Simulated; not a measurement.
Which functional gives which lattice for P2W?

Starting cell:

```cif
data_structure
_symmetry_space_group_name_H-M 'Cmc2_1'
_symmetry_Int_Tables_number 36
_cell_length_a 3.1677
_cell_length_b 11.1596
_cell_length_c 4.9690
_cell_angle_alpha 90.000
_cell_angle_beta 90.000
_cell_angle_gamma 90.000
_cell_volume 175.65
loop_
_atom_site_label
_atom_site_type_symbol
_atom_site_symmetry_multiplicity
_atom_site_Wyckoff_symbol
_atom_site_fract_x
_atom_site_fract_y
_atom_site_fract_z
_atom_site_occupancy
P1 P 4 a 0.50000 0.92980 0.38311 1
P2 P 4 a 0.50000 0.79742 0.70030 1
W1 W 4 a 0.50000 0.59312 0.49959 1
```

Plane waves and PAW, scalar-relativistic (no spin–orbit coupling), 8×8×6 k-mesh. No spin polarisation. In the setting of the table the starting cell (space group Cmc2_1) has 5.800 × 5.800 × 4.969 Å, angles 90.0 / 90.0 / 148.3°. Each functional was followed to zero pressure with shape and atoms relaxed, then fitted over four more volumes within ±4 % of it.

Task: Order the functionals by equilibrium volume, smallest first.
A. BLYP + D3(BJ)
B. PBEsol + D3(BJ)
C. revPBE + D4

Result: B (14.06 Å³/atom), C (14.25 Å³/atom), A (14.61 Å³/atom).

Task: What are the cells and stiffnesses?

Result: 
```tsv
functional	V0 (Å³/atom)	cell	B0 (GPa)	B′ from the pressures	gap on the mesh	cutoff (eV)
BLYP + D3(BJ)	14.61	5.785 × 5.785 × 4.977 Å, angles 90.0 / 90.0 / 148.2°	191	4.2	zero (metallic on this mesh)	420
PBEsol + D3(BJ)	14.06	5.739 × 5.739 × 4.898 Å, angles 90.0 / 90.0 / 148.5°	214	3.7	zero (metallic on this mesh)	420
revPBE + D4	14.25	5.760 × 5.760 × 4.924 Å, angles 90.0 / 90.0 / 148.5°	206	3.7	zero (metallic on this mesh)	420
```

The volumes span 3.9 %, from PBEsol + D3(BJ) to BLYP + D3(BJ), and the stiffness falls as the cell grows.

Points behind the fit for PBEsol + D3(BJ):

| V (Å³/atom) | E − Emin (meV/atom) | P (GPa) |
| --- | --- | --- |
| 13.497 | 16.19 | 9.47 |
| 13.778 | 3.99 | 4.54 |
| 14.060 | 0.00 | 0.05 |
| 14.341 | 3.53 | -4.04 |
| 14.622 | 13.91 | -7.75 |

Cost: 18 of the runs behind this (inputs of 6 atoms) took 21 to 31 s of wall time each (median 27 s), on 4 threads of Arm Neoverse V2. Launch command: `dft run input.yaml --threads 4 --pin off --max-ram 8192MiB --backend cpu --events-out ev --progress --plain --runs-dir out`. The hosts were shared with other jobs. The program was a development build.
